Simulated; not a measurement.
How much do the gradients of Mo₂N depend on the method?

Cell: an entry of the Crystallography Open Database (COD), its atoms then relaxed with PBE in this cell.

Space group I4_1/amd:1 (No. 141); a = 4.2000, c = 8.0000 Å.

| site | Wyckoff | site symmetry | x | y | z |
| --- | --- | --- | --- | --- | --- |
| Mo | 8e | 2mm. | 0.0000 | 0.0000 | 0.2610 |
| N | 4a | -4m2 | 0.0000 | 0.0000 | 0.0000 |

One atom of each set is listed; the run and its k-mesh use a cell of 6 atoms with edges of 4.98, 4.98, 4.98 Å.

First run. All values are calculated (DFT, PBE, plane waves and PAW, scalar-relativistic, 420 eV cutoff, Γ-centred 16×16×16 k-points, Fermi–Dirac smearing 0.05 eV), not measured.

| site | V_zz (10²¹ V/m²) | η |
| --- | --- | --- |
| Mo | -4.57 | 0.38 |
| N | 1.34 | 0.00 |

Second run. The same atoms and settings, except that the functional is PBEsol.

(1) Given the first result, estimate the second.

Answers

(1) 

```tsv
site	V_zz	η	change of V_zz
Mo	-4.71	0.35	-0.14
N	1.32	0.00	-0.02
```

The largest change of V_zz is on Mo, from -4.57 to -4.71. In per cent, |V_zz| changes by +3 on Mo (all sites that start above 2).

The run finds no gap above 0.1 eV (a metal, or nearly one), so the gradients can move by 10 % or more with the k-mesh. Without spin–orbit coupling (the program notes it for Mo) the gradients can shift by some per cent, and by up to a factor of two, as the program warns.
For the first run: At this cell the PBE pressure is 9 GPa, so with PBE the cell would grow if it were relaxed.

Of two timed runs behind this (inputs of 6 atoms), the shorter took 42 s of wall time and the longer 1.9 min, on one thread of Intel Xeon 6975P-C (Granite Rapids). Launch command: `dft run input.yaml --threads 1 --pin off --max-ram 3072MiB --backend cpu --events-out ev --progress --plain --runs-dir out`. The hosts were shared with other jobs. The program was a development build.
